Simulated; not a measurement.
# CeO2 (Fm-3m): notebook

The runs below take CeO2 through single point, equation of state, with r2SCAN.

Program: an electronic-structure code. These are calculated values, not measurements. Logs are shortened: lines on timing, memory, paths and dates and some standing lists are left out, and cuts for length are marked.

**Measured values to compare with.**

From “Atomistic and experimental study on thermal conductivity of bulk and porous cerium dioxide”, 2019, pmc:6474893, for a bulk crystal of CeO2 at 300 K: bulk modulus 204 GPa.

The runs below are set against these values where they give the same quantity.

**1. The crystal as given**

It takes space group Fm-3m (No. 225, cubic). Conventional cell: a = 5.407 Å, b = 5.407 Å, c = 5.407 Å, α = 90.00°, β = 90.00°, γ = 90.00°. Ce (site symmetry m-3m) is surrounded by 8 O at 2.34 Å. O (site symmetry -43m) has 4 Ce at 2.34 Å as nearest neighbours.

**2. Single point, r2SCAN, collinear spin, ferromagnetic start, 12.38 Å³/atom (volume scaled by 0.94)**

Contents of input.yaml:

```yaml
crystal:
  lattice:
    - [0.0, 2.6484579828, 2.6484579828]
    - [2.6484579828, 0.0, 2.6484579828]
    - [2.6484579828, 2.6484579828, 0.0]
  atoms:
    - { symbol: Ce, position: [0.0, 0.0, 0.0], spin: 1.0 }
    - { symbol: O, position: [0.75, 0.75, 0.75] }
    - { symbol: O, position: [0.25, 0.25, 0.25] }
hamiltonian:
  xc: r2scan
  pseudopotentials: { kind: paw }
magnetization:
  spin_polarized: true
kpoints:
  mp_grid: { grid: [9, 9, 9] }
scf:
  occupations: { method: fermi_dirac, width: 0.05 }
output:
  forces: true
  stress: true
  eigenvalues: true
```

Potentials or basis: built-in PAW.

Command:

```console
$ dft run input.yaml --threads 2 --pin off --max-ram 5632MiB --backend cpu --events-out ev --progress --plain --runs-dir out
```

Output:

```text
Warning: RAYON_NUM_THREADS=2 ignored (pool sized by the plan → 2); use --threads N
band count auto-derived: 22 (N_el = 24.0; filled up to band 12; 17 by the electrons, moments and atoms)
Engine: dft, x86_64-unknown-linux-gnu
Pseudopotentials: kind: paw
Pseudopotential: Ce, paw, valence charge 12, recommended cutoff 500 eV (meta_gga), Ce.paw
Pseudopotential: O, paw, valence charge 6, recommended cutoff 500 eV (meta_gga), O.paw
Functional definition: r2SCAN
  parameter k0 = 0.174
  parameter k1 = 0.065
  parameter a1 = 4.9479
  exchange = r2scan_x(k0 = k0, k1 = k1, a1 = a1)
  correlation = r2scan_c
Crystal: 3 atoms, lattice volume = 37.154 Å³
Basis set: ecut = 500 eV, 941 PW (Γ), exchange–correlation on 120×120×120 points (64 copies of the dense FFT grid, shifted against one another)
Bands: 22, of which v1, the nominal top of the filled ones, is band 12 counted from 1 (11 counted from 0)
Symmetry: 48 space group operations
Space group: Fm-3m (ITA 225), of the structure as read, at distance tolerance 3.3e-5 Å
Magnetic group: BNS 225.116 (UNI 1618), of the structure as read, at distance tolerance 3.3e-5 Å
k-points: 35 of 729
Non-local potential: Ce, projectors of the file, l = 0: 3, l = 1: 2, l = 2: 2, l = 3: 3
Non-local potential: O, projectors of the file, l = 0: 2, l = 1: 2, l = 2: 1
PAW form: soft (Blöchl's): semilocal exchange-correlation on the pseudo side does not see the compensation charge
PAW frozen core: Ce, regenerated for the run's functional (the file was generated under x = pbe(κ = 0.804, μ = 0.2195149727645171), c = pbe(β = 0.06672455060314922))
PAW frozen core: O, regenerated for the run's functional (the file was generated under x = pbe(κ = 0.804, μ = 0.2195149727645171), c = pbe(β = 0.06672455060314922))
PAW one-centre angular grid: Ce, 2702 points (default); XC on 160 Gauss nodes
PAW one-centre angular grid: O, 302 points (default); XC on 160 Gauss nodes
Initial density: superposition of atomic densities (chi_scale 0.1, normalization cell, long waves kept (reshape's long-wave potential 0.00 eV rms))
Starting moments: Σ|m| = 1 μB on 1 of 3 sites
Initial wavefunctions: pseudopotential atomic-orbital guess
Functional: x = r2scan, c = r2scan; τ floored in thin density (d = 2e-4 eV/Å³)
SCF iter   1: F=—  HF=-7733.454471 eV  |F-HF|=—  |Δ(HF+E_count)|=         —  Δρ=1.12e-1 (↑1.12e-1 ↓9.66e-2)  dr2=7.01e0  dr2_τ=9.72e-2  dr2_m=5.18e-1  M=0.000 μB ∫|m|=0.071 μB  β_m=0.30  ethr=3.10e-3  ⟨swp⟩=5.7  Hψ=6749  notcnv=0
Mixer restart at iter 1: flushing history
preconditioner: auto → none  [insulator: Δε(μ)=3.747 eV  Ē_g=14.035 eV  σ=0.050 eV  W_gap=1.00  n_scr=14 (ndim 8)  ℏωp=28.6 eV  f_vac=0.002  D(μ)=0.00/eV (n_scr^D=0)  ε∞_Penn≈5.1]
SCF iter   2: F=—  HF=-7732.704115 eV  |F-HF|=—  |Δ(HF+E_count)|=   7.50e-1  Δρ=6.49e-2 (↑6.45e-2 ↓6.49e-2)  dr2=1.43e0  dr2_τ=6.72e-2  dr2_m=2.52e-1  M=0.000 μB ∫|m|=0.081 μB  β_m=0.30  ethr=3.10e-3  ⟨swp⟩=3.8  Hψ=4318  notcnv=0  defer=129  κ⁻¹=1.0e0(r=1)
SCF iter   3: F=—  HF=-7732.658812 eV  |F-HF|=—  |Δ(HF+E_count)|=   4.53e-2  Δρ=3.93e-2 (↑3.36e-2 ↓3.93e-2)  dr2=3.70e-1  dr2_τ=2.53e-2  dr2_m=9.49e-2  M=0.000 μB ∫|m|=0.065 μB  β_m=0.30  ethr=3.10e-3  ⟨swp⟩=2.5  Hψ=2887  notcnv=0  defer=129  κ⁻¹=7.9e-2(r=2)
SCF iter   4: F=—  HF=-7732.646788 eV  |F-HF|=—  |Δ(HF+E_count)|=   1.20e-2  Δρ=1.35e-2 (↑8.21e-3 ↓1.35e-2)  dr2=3.36e-2  dr2_τ=3.70e-3  dr2_m=1.24e-2  M=0.000 μB ∫|m|=0.038 μB  β_m=0.30  ethr=1.54e-3  ⟨swp⟩=2.4  Hψ=2855  notcnv=0  defer=129  κ⁻¹=8.8e-3(r=3)
SCF iter   5: F=—  HF=-7732.657078 eV  |F-HF|=—  |Δ(HF+E_count)|=   1.03e-2  Δρ=5.16e-3 (↑2.78e-3 ↓5.16e-3)  dr2=5.34e-3  dr2_τ=5.61e-4  dr2_m=1.94e-3  M=0.000 μB ∫|m|=0.025 μB  β_m=0.30  ethr=1.40e-4  ⟨swp⟩=2.6  Hψ=2590  notcnv=0  defer=141  κ⁻¹=1.7e-3(r=4)
SCF iter   6: F=—  HF=-7732.660490 eV  |F-HF|=—  |Δ(HF+E_count)|=   3.41e-3  Δρ=1.39e-3 (↑1.02e-3 ↓1.39e-3)  dr2=2.74e-4  dr2_τ=2.75e-5  dr2_m=2.53e-4  M=-0.000 μB ∫|m|=0.015 μB  β_m=0.30  ethr=2.23e-5  ⟨swp⟩=2.0  Hψ=2887  notcnv=0  defer=141  κ⁻¹=2.4e-5(r=5)
SCF iter   7: F=—  HF=-7732.661146 eV  |F-HF|=—  |Δ(HF+E_count)|=   6.56e-4  Δρ=5.00e-4 (↑3.04e-4 ↓5.00e-4)  dr2=2.87e-5  dr2_τ=5.25e-6  dr2_m=3.90e-5  M=-0.000 μB ∫|m|=0.008 μB  β_m=0.30  ethr=1.14e-6  ⟨swp⟩=2.0  Hψ=2844  notcnv=0  defer=141  κ⁻¹=8.1e-6(r=6)
SCF iter   8: F=—  HF=-7732.661279 eV  |F-HF|=—  |Δ(HF+E_count)|=   1.34e-4  Δρ=2.82e-4 (↑2.30e-4 ↓2.82e-4)  dr2=7.45e-6  dr2_τ=1.23e-6  dr2_m=1.75e-5  M=-0.000 μB ∫|m|=0.006 μB  β_m=0.30  ethr=1.19e-7  ⟨swp⟩=2.3  Hψ=2324  notcnv=0  defer=141  κ⁻¹=8.0e-7(r=7)
SCF iter   9: F=—  HF=-7732.661395 eV  |F-HF|=—  |Δ(HF+E_count)|=   1.15e-4  Δρ=1.18e-4 (↑1.07e-4 ↓1.18e-4)  dr2=1.62e-6  dr2_τ=2.01e-7  dr2_m=3.52e-6  M=-0.000 μB ∫|m|=0.003 μB  β_m=0.30  ethr=3.10e-8  ⟨swp⟩=2.1  Hψ=2406  notcnv=0  defer=141  κ⁻¹=2.2e-7(r=8)
SCF iter  10: F=—  HF=-7732.661429 eV  |F-HF|=—  |Δ(HF+E_count)|=   3.45e-5  Δρ=2.18e-5 (↑1.96e-5 ↓2.18e-5)  dr2=4.37e-8  dr2_τ=9.53e-9  dr2_m=9.63e-8  M=0.000 μB ∫|m|=0.000 μB  β_m=0.30  ethr=6.75e-9  ⟨swp⟩=3.3  Hψ=2919  notcnv=0  defer=141  κ⁻¹=3.7e-8(r=8)
SCF iter  11: F=—  HF=-7732.661430 eV  |F-HF|=—  |Δ(HF+E_count)|=   6.39e-7  Δρ=1.10e-5 (↑9.03e-6 ↓1.10e-5)  dr2=1.16e-8  dr2_τ=2.87e-9  dr2_m=2.61e-8  M=-0.000 μB ∫|m|=0.000 μB  β_m=0.30  ethr=1.82e-10  ⟨swp⟩=2.2  Hψ=2438  notcnv=0  defer=141  κ⁻¹=8.4e-8(r=8)
iter 12 did not close the SCF: its close was put off for a magnetic moment that had not settled (scf_convergence_deferred on its scf_iter line)
SCF iter  12: F=-7732.661430 eV  HF=-7732.661430 eV  |F-HF|=8.04e-8  |Δ(HF+E_count)|=   4.08e-7  Δρ=7.62e-6 (↑7.62e-6 ↓7.27e-6)  dr2=8.56e-8  dr2_τ=4.91e-10  dr2_m=4.28e-10  M=0.000 μB ∫|m|=0.000 μB  β_m=0.30  ethr=4.83e-11  ⟨swp⟩=7.8  Hψ=7524  notcnv=0  κ⁻¹=6.2e-9(r=8)
iter 13 did not close the SCF: its close was put off for a magnetic moment that had not settled (scf_convergence_deferred on its scf_iter line)
SCF iter  13: F=-7732.661430 eV  HF=-7732.661430 eV  |F-HF|=3.24e-8  |Δ(HF+E_count)|=   6.53e-9  Δρ=4.76e-6 (↑4.76e-6 ↓4.43e-6)  dr2=3.44e-8  dr2_τ=1.87e-10  dr2_m=1.14e-10  M=0.000 μB ∫|m|=0.000 μB  β_m=0.30  ethr=4.83e-11  ⟨swp⟩=1.6  Hψ=4197  notcnv=0  κ⁻¹=2.9e-8(r=8)
SCF iter  14: F=-7732.661430 eV  HF=-7732.661430 eV  |F-HF|=8.40e-9  |Δ(HF+E_count)|=   3.31e-9  Δρ=2.42e-6 (↑2.42e-6 ↓2.36e-6)  dr2=9.00e-9  dr2_τ=5.17e-11  dr2_m=2.63e-12  M=0.000 μB ∫|m|=0.000 μB  ethr=4.83e-11  ⟨swp⟩=2.0  Hψ=4098  notcnv=0
SCF 1 converged in 14 iterations: F = -7732.661430 eV  dr2 = 9.00e-9
WARN: the starting moments were not kept: the SCF closed with an absolute magnetisation of 1.7e-6 μB, where they sum to 1 μB in size (1 site). That is at most 0.1 of that sum. Measured as dr2_m measures the in/out step, that magnetisation stands 5.7e-13 eV from none, at or under the dr2_threshold of 1.0e-7 eV: it is no larger than a step whose dr2_m would equal this threshold. The system may hold no moment; this SCF shows only that its start led to no more than that. To try another start: raise the starting moments (crystal.atoms[].spin, magnetization.per_species, magnetization.initial_magnetization, or on a non-collinear deck that types none of these the spinor_matrix: blocks that start its atoms; where the total moment is fixed, keep their sum and leave initial_magnetization as it is; typed ones take the place of any that the run laid by itself, positive ones on a crystal's lanthanoids without a Hubbard term where scf.initial_density.shell_occupations: [] is typed) or, if the notice of its spin-set hold's release reads "site moments contracting" or "site moments show no strong build", lengthen the hold (scf.mixing.spin_hold: { on: { confirm: 4 } }). Each may lead to a state that holds a moment. A second SCF, from the converged charge density, with the starting moments and any scf.initial_density.shell_occupations laid on it anew, would have followed, and was not run: the deck does not ask for one (magnetization.retry_lost_moments is false, the default). To let it run, set magnetization.retry_lost_moments: true and run the deck again, where that key's refused combinations let it; where memory then withholds it, that run's warning says so.
this state was not tested for a lower state beside it, because the mixer in use, unlike msr1, does not test its closes by its own steps (another_mixer; see scf.mixing.algorithm and scf.lower_state_search)
SCF converged after 14 iterations
Magnetization: 0.0000 μB (12.0000 up, 12.0000 down)
Absolute magnetization: 0.0000 μB (∫|ρ↑−ρ↓|, with the PAW one-centre terms)
Spin contamination: 0.0000 ħ² per cell (⟨S²⟩ above its minimum at these occupations)
Per-site moments (μB) at R_I (Å): [(-4.846925103101251e-7, 0.9461231562587021), (3.077760779832897e-7, 0.9461231562587021), (3.077760779771823e-7, 0.9461231562587021)]
Free energy (F): -7732.661430 eV
Harris-Foulkes:  -7732.661430 eV  (|F-HF|=8.40e-9)
Internal energy: -7732.661430 eV  (E = F + TS)
E sigma→0 (E₀):  -7732.661430 eV
Fermi energy:    13.239369 eV
--- Per-component energies (eV) ---
  E_band       = 38.821148
  E_kinetic    = 751.320501
  E_local      = -872.743173  (includes V_loc(G=0)·N_el)
  E_nonlocal   = 23.769119
  E_hartree    = 316.380067
  E_xc         = -378.904929
  E_vxc        = -506.763168  (∫ρ·V_xc dr)
  E_paw        = -5805.822775  (= ΣΔE_a)
  E_vpaw       = -18.565267  (= ΣTr[D̂ρ^β])
  E_aug_tail   = 0.001938  (compensation charges beyond the density's cutoff)
  E_vtau       = 29.040850  (kinetic-family band-sum trace: ∫τ·v_τ [+ j·A + Jᵃ·Aᵃ] dr)
  E_ewald      = -1766.680672
  E_core_change = 0.018495  (= ΣΔE_core)
  E_smearing   = -0.000000  (= −TS)
  E_closure    = 0.000000  (closes the sum)
  Σ components = -7732.661430   (vs F -7732.661430, Δ=0.00e0)
--- Forces (eV/Å), atoms counted from 1 ---
  atom   1  Ce    -0.00000000     0.00000000     0.00000000
  atom   2  O      0.00000000    -0.00000000     0.00000000
  atom   3  O     -0.00000000     0.00000000     0.00000000
  max |Σ_I F_I| component: 9.25e-18 eV/Å
--- Stress (GPa, compression-positive) ---
       17.855926       0.000000       0.000000
       -0.000000      17.855926      -0.000000
        0.000000      -0.000000      17.855926
  P = ⅓ Tr σ = 17.8559 GPa (178.559 kbar)
--- Band table (eV; the first three rows and the last of 70) ---
  k-point 0 ↑: bands = ["-21.4004", "-5.4021", "-4.5697", "-3.0556", "-3.0556", "-3.0556", "7.6401", "7.6401", "7.6401", "11.2933", "11.2933", "11.2933", "14.9874", "14.9874", "14.9874", "15.2120", "15.6317", "15.6317", "15.6317", "18.6978", "18.6978", "19.8439"]
  k-point 1 ↑: bands = ["-21.3657", "-5.8632", "-4.6735", "-3.0940", "-3.0940", "-2.6030", "7.7707", "7.7707", "8.0065", "11.1799", "11.2455", "11.2455", "14.9709", "14.9709", "14.9888", "15.2280", "15.5160", "15.5490", "15.5490", "18.9045", "18.9045", "20.2225"]
  k-point 2 ↑: bands = ["-21.2758", "-6.6806", "-4.9488", "-3.1883", "-3.1883", "-1.7582", "8.0880", "8.0880", "8.9106", "10.9635", "11.1558", "11.1558", "14.9119", "14.9119", "14.9921", "15.1865", "15.3317", "15.4462", "15.4462", "19.2867", "19.2867", "20.8968"]
  k-point 34 ↓: bands = ["-20.9900", "-7.4902", "-7.0707", "-3.8151", "-1.6004", "-0.9754", "8.8231", "9.6495", "10.5017", "10.8978", "11.0675", "11.4717", "14.5932", "14.7784", "14.7898", "15.0359", "15.1252", "15.1507", "15.8191", "18.9531", "20.3500", "22.1304"]
```

Wall time 3.1 s (2 threads of AMD EPYC 9R45 (Zen 5), shared host); peak memory 0.53 GiB.

What came out:

| Quantity | Value |
| --- | --- |
| Free energy | -7732.6614 eV |
| Pressure | 17.9 GPa |
| Band gap on the k mesh | 2.54 eV, indirect (least direct gap 2.62 eV) |
| Net moment | 0.00 μB per cell |
| Absolute moment | 0.00 μB per cell |

Caveat: the magnetic or orbital state may not be the lowest; odd divisions of the mesh miss points on the zone boundary, where band edges often lie, so the gap on the mesh can be too wide; spin-orbit coupling is left out, which moves the levels of the heavy elements; without U or exact exchange the f levels are misplaced, which can shift volumes; the PAW data sets come from PBE, with cores solved anew for the run's functional, which leaves a small shift of forces and pressure; the starting moments weren't kept.

(Part 1 of 2 ends here.)
